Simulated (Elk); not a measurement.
Runs of Elk 11.2.3 (patched build) on As. The structure is trigonal, space group R-3m (No. 166). The conventional cell has a = 3.762 Å, b = 3.762 Å, c = 10.542 Å, α = 90.00°, β = 90.00°, γ = 120.00°. As (site symmetry 3m) is surrounded by 3 As at 2.51 Å. 

```csv
level,V0 of scaled cells (Å³/atom),B0 (GPa)
PBE+D3(BJ),21.68,(b)
PBE,22.62,68
PBE+D3,(a),72
PBE+D4,21.68,76
```

Alike in all rows: task equation of state; potentials or basis APW+lo converged; no spin polarisation; cell as given; k mesh 9 × 9 × 9; smearing fermi-dirac 0.05 eV; rgkmax 10.

Estimate the missing entries.

(a) 22.18; (b) 75.

Caveats: the cell was scaled at fixed shape and fractional positions, which overstates the stiffness of a crystal with free parameters, most of all of layers and chains.

Time and hardware: the PBE+D3(BJ) equation of state behind this (2 atoms in its input) took 22 min of wall time on 2 threads of Arm Neoverse V1. The host was shared with other jobs.
